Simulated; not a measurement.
## Which way does GaN + AlP ⇌ GaP + AlN run?

Plane-wave DFT with scalar-relativistic PAW potentials, cutoff 500 eV, Γ-centred meshes chosen by cell and gap, Gaussian smearing with energies taken to zero width. Every cell was relaxed (cell and atoms) in a run of its own, within the symmetry of its start. Functional: r2SCAN.

Total energies hold large constants for each element; a whole number of eV per atom of each element is taken off below, which cancels in a balanced reaction.

| compound | lowest structure computed | structures tried | V (Å³/atom) | gap on mesh (eV) | E (eV per formula unit, common shift removed) |
| --- | --- | --- | --- | --- | --- |
| GaN | P6_3mc | 5 | 11.37 | 2.35 | -1.3872 |
| AlP | F-43m | 3 | 20.55 | 1.93 | -2.0662 |
| GaP | F-43m | 3 | 20.25 | 1.90 | -1.4829 |
| AlN | P6_3mc | 6 | 10.40 | 4.88 | -3.4852 |

Problem. Work out the reaction energy at 0 K.

Solution. ΔE = E(GaP) + E(AlN) − E(GaN) − E(AlP) = -1.515 eV, or -146 kJ per mole of reaction (-379 meV/atom). The right side is lower: Ga takes P and Al takes N. Pauling's electronegativities (Al 1.61, Ga 1.81; N 3.04, P 2.19) would pair Al with N, the most ionic bond; the result follows that. All four are computed as solids; where they are solids at ordinary conditions entropy changes little. A lower structure that wasn't tried would shift the value, and mixed crystals may lie lower than either side.

Run times: 4 timed runs behind this (r2SCAN cell relaxation; inputs of 2 to 4 atoms) needed 3.8 to 18 s of wall time each, on 2 to 8 threads of various AMD EPYC and Intel Xeon processors. Launch command of the longest: `dft run input.yaml --threads 8 --pin off --max-ram 20480MiB --backend cpu --events-out ev --progress --plain --runs-dir out`. The hosts were shared, and the program was a development build.
